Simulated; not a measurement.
The system is CS2.

```
CELL_PARAMETERS angstrom
3.64579 -2.99431 0.00000
3.64579 2.99431 0.00000
0.00000 0.00000 9.85126
ATOMIC_POSITIONS crystal
S 0.18152 0.81848 0.88687
S 0.31848 0.68152 0.38687
S 0.68152 0.31848 0.61313
S 0.81848 0.18152 0.11313
C 0.50000 0.50000 0.50000
C 0.00000 0.00000 0.00000
```

The cell comes from a database or a generator and needn't be the stable form of this composition.

```yaml
Program: an electronic-structure code
Task: relaxation of cell and atoms
Functional: PBE
Dispersion: D3(BJ)-ATM
Potentials_or_basis: built-in PAW
Cutoff: "420 eV (not typed: the program's choice for these potentials)"
k_mesh: 6 × 6 × 3
Occupations: fermi-dirac, width 0.05 eV
Spin: no spin polarisation
```

At the start: volume 35.85 Å³/atom.

Q: How do energy, volume and symmetry change on relaxing?

A: It ends after 16 steps and the volume is 26.02 Å³/atom (-27.4 %); space group Cmce (No. 64, to 0.05 Å).

The path:
```tsv
step	energy change (eV)	largest force (eV/Å)	volume (Å³)
1	0.0000	0.2774	215.09
2	-0.0557	0.1599	201.40
3	-0.1434	0.1599	176.17
4	-0.1760	0.2144	154.95
5	-0.1764	0.2751	157.63
6	-0.1798	0.0173	157.69
7	-0.1800	0.0254	157.60
8	-0.1803	0.0008	157.67
9	-0.1806	0.0022	157.66
10	-0.1806	0.0369	157.65
11	-0.1806	0.0026	157.69
12	-0.1743	0.0031	157.69
13	-0.1750	0.0054	156.72
14	-0.1746	0.0053	156.72
15	-0.1749	0.0012	156.10
16	-0.1747	0.0012	156.10
```

Final structure:
```xyz
6
Lattice="3.1019 -2.7010 0.0000 3.1019 2.7010 0.0000 0.0000 0.0000 9.3157" Properties=species:S:1:pos:R:3 pbc="T T T"
S     3.1019    1.6418    8.1690
S     3.1019    1.0592    3.5111
S     3.1019   -1.0592    5.8046
S     3.1019   -1.6418    1.1468
C     3.1019    0.0000    4.6579
C     0.0000    0.0000    0.0000
```

Caveat: the volume moved by over 15 %; the plane-wave basis is chosen anew once the cell has moved, so the energies of steps on either side of that aren't comparable.

Run time: the run behind this (6 atoms in its input) took 61 s (wall time) on 2 threads of Arm Neoverse V2, with a peak memory of 0.48 GiB. The command was `dft run input.yaml --threads 2 --pin off --max-ram 5632MiB --backend cpu --events-out ev --progress --plain --runs-dir out`. The host was shared with other jobs. The program was a development build.
